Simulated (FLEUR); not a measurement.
# Nb (Fm-3m) in FLEUR: a series of runs

The runs below take Nb through equation of state, with LDA.

All numbers are computed with FLEUR MaX-R8.1 (later development tree); they aren't measurements. Logs are shortened: lines on timing, memory, paths and dates and some standing lists are left out, and cuts for length are marked.

**1. Starting point**

The structure is cubic, space group Fm-3m (No. 225). Conventional cell: a = 4.230 Å, b = 4.230 Å, c = 4.230 Å, α = 90.00°, β = 90.00°, γ = 90.00°. Nb (site symmetry m-3m) is surrounded by 12 Nb at 2.99 Å.

This isn't the form of Nb at room conditions, which is bcc.

**2. Equation of state, LDA, 17.79 Å³/atom (volume scaled by 0.94)**

File inp.xml:

```xml
<?xml version="1.0" encoding="UTF-8" standalone="no"?>
<fleurInput fleurInputVersion="0.39">
   <comment>
      Nb                                                                                                  
   </comment>
   <calculationSetup>
      <cutoffs Kmax="4.1" Gmax="12.7" GmaxXC="12.7" numbands="0"/>
      <scfLoop itmax="60" minDistance="0.00001" maxIterBroyd="15" imix="Anderson" alpha="0.05" precondParam="0.0" spinf="2.0" sdNocoIR="T"/>
      <coreElectrons ctail="T" frcor="F" kcrel="0" coretail_lmax="0"/>
      <xcFunctional name="vwn" relativisticCorrections="F"/>
      <magnetism jspins="1"/>
      <soc l_soc="F" theta="0.0" phi="0.0" spav="F"/>
      <expertModes spex="0" secvar="F"/>
      <geometryOptimization l_f="F" forcealpha="1.0" forcemix="BFGS" epsdisp="0.00001" epsforce="0.00001"/>
      <ldaU l_linMix="F" mixParam="0.05" spinf="1.0"/>
   </calculationSetup>
   <cell>
      <bzIntegration valenceElectrons="13.0" mode="hist" fermiSmearingEnergy="0.00183747">
         <kPointListSelection listName="default-1"/>
         <!-- k-points included here -->
         <xi:include xmlns:xi="http://www.w3.org/2001/XInclude" href="kpts.xml"> </xi:include>
      </bzIntegration>
      <!-- symmetry operations included here -->
      <xi:include xmlns:xi="http://www.w3.org/2001/XInclude" href="sym.xml"> </xi:include>
      <bulkLattice scale="0.9795861087">
         <bravaisMatrix>
            <row-1>    0.0000000000000000     3.9967707535290002     3.9967707535290002</row-1>
            <row-2>    3.9967707535290002     0.0000000000000000     3.9967707535290002</row-2>
            <row-3>    3.9967707535290002     3.9967707535290002     0.0000000000000000</row-3>
         </bravaisMatrix>
      </bulkLattice>
   </cell>
   <atomSpecies>
      <species name="Niobium (Nb)" element="Nb" atomicNumber="41">
         <mtSphere radius="2.56" gridPoints="867" logIncrement="0.015"/>
         <atomicCutoffs lmax="10" lnonsphr="10"/>
         <electronConfig flipSpins="F">
            <coreConfig>(1s1/2) (2s1/2) (2p1/2) (2p3/2) (3s1/2) (3p1/2) (3p3/2) (3d3/2) (3d5/2)</coreConfig>
            <valenceConfig>(4s1/2) (4p1/2) (4p3/2) (5s1/2) (4d3/2) (4d5/2)</valenceConfig>
            <stateOccupation state="(5s1/2)" spinUp="0.500000" spinDown="0.500000"/>
            <stateOccupation state="(4d3/2)" spinUp="0.800000" spinDown="0.800000"/>
            <stateOccupation state="(4d5/2)" spinUp="1.200000" spinDown="1.200000"/>
         </electronConfig>
         <energyParameters s="5" p="5" d="4" f="4"/>
         <lo type="SCLO" l="0" n="4" eDeriv="0"/>
         <lo type="SCLO" l="1" n="4" eDeriv="0"/>
         <lo type="SCLO" l="1" n="4" eDeriv="1"/>
         <lo type="SCLO" l="2" n="4" eDeriv="2"/>
         <lo type="SCLO" l="3" n="4" eDeriv="2"/>
      </species>
   </atomSpecies>
   <atomGroups>
      <atomGroup species="Niobium (Nb)">
         <relPos label="                   1">.0000000000 .0000000000 .0000000000</relPos>
         <force calculate="T" relaxXYZ="TTT"/>
      </atomGroup>
   </atomGroups>
   <output dos="F" band="F" slice="F">
      <checks vchk="F" cdinf="F"/>
      <bandDOS minEnergy="-.5*Htr" maxEnergy="0.5*Htr" sigma="0.015" storeEVData="T"/>
      <vacuumDOS vacdos="F" integ="F" star="F" nstars="0" locx1="0.0" locy1="0.0" locx2="0.0" locy2="0.0" nstm="0" tworkf="0.0"/>
      <unfoldingBand unfoldBand="F" supercellX="1" supercellY="1" supercellZ="1"/>
      <plotting iplot="0" polar="F">
         <plot TwoD="T" vec1="  1.0  0.0  0.0" vec2="  0.0  1.0  0.0" vec3="  0.0  0.0  1.0" zero="  0.0  0.0  0.0" file="plot"/>
      </plotting>
      <chargeDensitySlicing numkpt="0" minEigenval="0.0" maxEigenval="0.0" nnne="0" pallst="F"/>
      <specialOutput eonly="F"/>
      <moessbauerParams electricFieldGradient="T" isomerShift="T" coreHyperfine="T" valenceHyperfine="T"/>
      <magneticCircularDichroism mcd="F" energyLo="-10.0" energyUp="0.0"/>
   </output>
  <!-- We include the file relax.xml here to enable relaxations (see documentation) -->
  <xi:include xmlns:xi="http://www.w3.org/2001/XInclude" href="relax.xml"> <xi:fallback/> </xi:include>
</fleurInput>
```

Potentials or basis: all-electron, FLAPW.

Launch:

```sh
$ inpgen -f crystal.txt -profile fastHighL
$ # inp.xml edited to the form shown
$ fleur_MPI
```

Output:

```text
Welcome to FLEUR        (www.flapw.de)
      MaX-Release 8.1          (www.max-centre.eu)

 ========== k-point set info ==========
 Selected k-point list: default-1
 k-point list type: mesh
 11 x 11 x 11
 Number of k points: 56

 ------------Calculation Setup---------------------------
 Number of MPI-tasks      :            1
 Number of PE/node        :            1
 Number of OMP-threads    :            1
 Most efficient MPI parallelization for:
           1           2           4           7           8          14          28          56
 Additional eigenvalue parallelization possible
 Number of basis functions:          185
 Approximate size of matrices (H+S) per k-point:         0.001 GB
 --------------------------------------------------------
 Iteration:     1   Distance:      12.22064641 me/bohr^3
 Iteration:     2   Distance:      11.19046523 me/bohr^3
 Iteration:     3   Distance:       4.13961576 me/bohr^3
 Iteration:     4   Distance:       1.65959440 me/bohr^3
 Iteration:     5   Distance:       1.10062924 me/bohr^3
 Iteration:     6   Distance:       0.13643767 me/bohr^3
 Iteration:     7   Distance:       0.06645077 me/bohr^3
 Iteration:     8   Distance:       0.00411474 me/bohr^3
 Iteration:     9   Distance:       0.00457123 me/bohr^3
 Iteration:    10   Distance:       0.00025469 me/bohr^3
 Iteration:    11   Distance:       0.00013471 me/bohr^3
 Iteration:    12   Distance:       0.00001589 me/bohr^3
 Iteration:    13   Distance:       0.00000032 me/bohr^3

 ********************************************************************
 Run finished successfully
 Stop message:
   all done
 ********************************************************************
```

out.xml (last iteration):

```text
<iteration numberForCurrentRun="   13" overallNumber="   13">
         <energyParameters units="Htr">
            <atomicEP atomType="1" spin="1" branch="5s" branchLowest="-1.47" branchHighest="2.26" value="0.3544140792"/>
            <atomicEP atomType="1" spin="1" branch="5p" branchLowest="-0.54" branchHighest="2.90" value="0.4691346499"/>
            <atomicEP atomType="1" spin="1" branch="4d" branchLowest="-6.57" branchHighest="0.88" value="0.4683347701"/>
            <atomicEP atomType="1" spin="1" branch="4f" branchLowest="-9.99" branchHighest="2.32" value="0.7297709931"/>
            <loAtomicEP atomType="1" spin="1" branch="4s" branchLowest="-15.44" branchHighest="-1.47" value="-1.4982918193"/>
            <loAtomicEP atomType="1" spin="1" branch="4p" branchLowest="-12.08" branchHighest="-0.54" value="-0.6247766121"/>
            <loAtomicEP atomType="1" spin="1" branch="4p" branchLowest="-12.08" branchHighest="-0.54" value="-0.6247766121"/>
            <loAtomicEP atomType="1" spin="1" branch="4d" branchLowest="-6.57" branchHighest="0.88" value="0.4671299195"/>
            <loAtomicEP atomType="1" spin="1" branch="4f" branchLowest="-9.99" branchHighest="2.32" value="0.7297726254"/>
         </energyParameters>
         <eigenvalues>
            <eigenvaluesAt spin="1" ikpt="1" k_x="0.00000000" k_y="0.00000000" k_z="0.00000000">
                      -1.5072378248       -0.6007459746       -0.6007459746       -0.6007459746        0.2657281973
                       0.4996930523        0.4996930523        0.4996930523        0.6018872023        0.6018872023
                       0.9338815788
            </eigenvaluesAt>
            <eigenvaluesAt spin="1" ikpt="2" k_x="0.00000000" k_y="0.00000000" k_z="0.09090909">
                      -1.5065405414       -0.6052155124       -0.6012918514       -0.6012918514        0.2776223301
                       0.4907334659        0.5050610574        0.5050610574        0.5971134511        0.5971134511
                       0.9574895802
            </eigenvaluesAt>
            <eigenvaluesAt spin="1" ikpt="3" k_x="0.00000000" k_y="0.00000000" k_z="0.18181818">
                      -1.5046558077       -0.6169119754       -0.6027472704       -0.6027472704        0.3084238105
                       0.4741802880        0.5144629461        0.5144629461        0.5931140880        0.5931140880
                       0.9883027923
            </eigenvaluesAt>
            <eigenvaluesAt spin="1" ikpt="4" k_x="0.00000000" k_y="0.00000000" k_z="0.27272727">
                      -1.5021548881       -0.6316499300       -0.6046318113       -0.6046318113        0.3402134064
                       0.4743678442        0.5118461859        0.5118461859        0.6113416735        0.6113416735
                       0.9440033167
            </eigenvaluesAt>
         </eigenvalues>
         <bandgap value="0.0456180075" units="eV"/>
         <sumValenceSingleParticleEnergies value="-4.6326398085" units="Htr"/>
         <FermiEnergy value="0.4982282428" units="Htr"/>
         <valenceDensity>
            <mtCharges spin="1">
               <mtCharge atomType="1" total="11.2624250" s="2.3226978" p="6.1619107" d="2.7300723" f="0.0403077"/>
            </mtCharges>
            <spinDependentCharge spin="1" total="13.0000000" interstitial="1.7375750" mtSpheres="11.2624250"/>
            <totalCharge value="13.0000000000"/>
         </valenceDensity>
         <coreStates atomType="     1" atomicNumber=" 41" spin="1" kinEnergy="   3866.0438857301" eigValSum="  -2253.2268587221" lostElectrons=" 0.000001">
            <state n="1" l="0" j="0.5" energy="-689.2520303425" weight="1.0000000000"/>
            <state n="2" l="0" j="0.5" energy="-95.8626623543" weight="1.0000000000"/>
            <state n="2" l="1" j="0.5" energy="-87.9855976155" weight="1.0000000000"/>
            <state n="2" l="1" j="1.5" energy="-84.4719663223" weight="2.0000000000"/>
            <state n="3" l="0" j="0.5" energy="-15.4350599607" weight="1.0000000000"/>
            <state n="3" l="1" j="0.5" energy="-12.4678691297" weight="1.0000000000"/>
            <state n="3" l="1" j="1.5" energy="-11.8979550468" weight="2.0000000000"/>
            <state n="3" l="2" j="1.5" energy="-6.6378036241" weight="2.0000000000"/>
            <state n="3" l="2" j="2.5" energy="-6.5315866573" weight="3.0000000000"/>
         </coreStates>
         <allElectronCharges>
            <spinDependentCharge spin="1" total="41.0000000" interstitial="1.7375763" mtSpheres="39.2624237"/>
            <totalCharge value="40.9999999973"/>
         </allElectronCharges>
         <moessbauerParams unitsHFF="kG" unitsIS="e/bohr^3" unitsEFG="Htr/bohr^2">
            <coreIsomerShift atomType="1" isTotal="82759.80477">
               <shell n="1" l="0" isomerShift="73226.36701"/>
               <shell n="2" l="0" isomerShift="7981.95463"/>
               <shell n="2" l="1" isomerShift="122.63066"/>
               <shell n="3" l="0" isomerShift="1406.13450"/>
               <shell n="3" l="1" isomerShift="22.71797"/>
               <shell n="3" l="2" isomerShift="0.00000"/>
            </coreIsomerShift>
            <isomerShift atomType="1" nucleusRadius="0.0001070" averageDensity="83008.70807"/>
            <electricFieldGradient atomType="1" VXX="0.00000" VYY="0.00000" VZZ="0.00000" asymParam="0.00000">
            </electricFieldGradient>
         </moessbauerParams>
         <totalEnergy                                    value="    -3816.4502226598" units="Htr">
            <sumOfEigenvalues                            value="    -2257.8594985305">
               <coreElectrons value="-2253.2268587221"/>
               <valenceElectrons value="-4.6326398085"/>
            </sumOfEigenvalues>
            <densityCoulombPotentialIntegral value="-6054.5062368058"/>
            <densityEffectivePotentialIntegral value="-6206.9752966659"/>
            <chargeDenXCDenIntegral value="-115.0342155651"/>
            <FockExchangeEnergyValence value="0.0000000000"/>
            <FockExchangeEnergyCore value="0.0000000000"/>
            <atomTypeDependentContributions atomType="1">
               <electronNucleiInteractionDifferentMTs value="4600.3849085202"/>
               <MadelungTerm value="-22.8937783069"/>
            </atomTypeDependentContributions>
            <tkbTimesEntropy value="0.0004304230"/>
            <freeEnergy value="-3816.4506530829"/>
            <extrapolationTo0K value="-3816.4504378713"/>
         </totalEnergy>
         <densityConvergence units="me/bohr^3">
            <chargeDensity spin="1" distance="0.0000003210"/>
         </densityConvergence>
      </iteration>
```

Wall time 11 s (1 thread of Arm Neoverse V1, shared host); peak memory 0.05 GiB.

What came out:

```
Free energy                                           : -103850.9128 eV
Band gap on the k mesh                                : none (metal or under the smearing width)
Valence electrons inside the program's atomic spheres : Nb 11.26 (radii Nb 2.56 bohr)
```

**3. Equation of state, LDA, 18.16 Å³/atom (volume scaled by 0.96)**

inp.xml: that of step 2 with these lines changed.

```diff
@@ -24,3 +24,3 @@
       <xi:include xmlns:xi="http://www.w3.org/2001/XInclude" href="sym.xml"> </xi:include>
-      <bulkLattice scale="0.9795861087">
+      <bulkLattice scale="0.9864848297">
          <bravaisMatrix>
```

Potentials or basis: all-electron, FLAPW.

Launch:

```sh
$ inpgen -f crystal.txt -profile fastHighL
$ # inp.xml edited to the form shown
$ fleur_MPI
```

Run time: 12 s. Hardware: 1 thread of Arm Neoverse V1, shared host; peak memory 0.05 GiB.

It converged, with:

| Quantity | Value |
| --- | --- |
| Free energy | -103850.9057 eV |
| Band gap on the k mesh | none (metal or under the smearing width) |
| Valence electrons inside the program's atomic spheres | Nb 11.22 (radii Nb 2.56 bohr) |

**4. Equation of state, LDA, 18.92 Å³/atom**

inp.xml: that of step 3 with these lines changed.

```diff
@@ -24,3 +24,3 @@
       <xi:include xmlns:xi="http://www.w3.org/2001/XInclude" href="sym.xml"> </xi:include>
-      <bulkLattice scale="0.9864848297">
+      <bulkLattice scale="1.0000000000">
          <bravaisMatrix>
```

Launch:

```sh
$ inpgen -f crystal.txt -profile fastHighL
$ # inp.xml edited to the form shown
$ fleur_MPI
```

It took 13 s on 1 thread of Arm Neoverse V1, shared host; peak memory 0.05 GiB.

Results (log left out):

```yaml
Free_energy: -103850.8675 eV
Band_gap_on_the_k_mesh: none (metal or under the smearing width)
Valence_electrons_inside_the_program's_atomic_spheres: Nb 11.14 (radii Nb 2.56 bohr)
```

**5. Equation of state, LDA, 19.68 Å³/atom (volume scaled by 1.04)**

inp.xml: that of step 4 with these lines changed.

```diff
@@ -24,3 +24,3 @@
       <xi:include xmlns:xi="http://www.w3.org/2001/XInclude" href="sym.xml"> </xi:include>
-      <bulkLattice scale="1.0000000000">
+      <bulkLattice scale="1.0131594038">
          <bravaisMatrix>
```

Launch:

```sh
$ inpgen -f crystal.txt -profile fastHighL
$ # inp.xml edited to the form shown
$ fleur_MPI
```

Wall time 14 s (1 thread of Arm Neoverse V1, shared host); peak memory 0.05 GiB.

It converged, with:

```
Free energy                                           : -103850.8024 eV
Band gap on the k mesh                                : none (metal or under the smearing width)
Valence electrons inside the program's atomic spheres : Nb 11.07 (radii Nb 2.56 bohr)
```

**6. Equation of state, LDA, 20.06 Å³/atom (volume scaled by 1.06)**

inp.xml: that of step 5 with these lines changed.

```diff
@@ -24,3 +24,3 @@
       <xi:include xmlns:xi="http://www.w3.org/2001/XInclude" href="sym.xml"> </xi:include>
-      <bulkLattice scale="1.0131594038">
+      <bulkLattice scale="1.0196128224">
          <bravaisMatrix>
```

Potentials or basis: all-electron, FLAPW.

Launch:

```sh
$ inpgen -f crystal.txt -profile fastHighL
$ # inp.xml edited to the form shown
$ fleur_MPI
```

Run time: 14 s. Hardware: 1 thread of Arm Neoverse V1, shared host; peak memory 0.05 GiB.

It converged, with:

```yaml
Free_energy: -103850.7614 eV
Band_gap_on_the_k_mesh: none (metal or under the smearing width)
Valence_electrons_inside_the_program's_atomic_spheres: Nb 11.04 (radii Nb 2.56 bohr)
```

**7. Equation of state, LDA**

This step only gathers the single runs of the series.

Results:

```
Equilibrium volume : 17.68 Å³/atom (rough: see the caveat)
Bulk modulus       : 187 GPa (rough)
```

Energy against volume, from the lowest point:
```csv
volume (Å³/atom),energy (meV/atom)
17.786,0.00
18.165,7.14
18.922,45.35
19.679,110.46
20.057,151.42
```

Caveat: the minimum lies near or beyond the end of the volumes run.
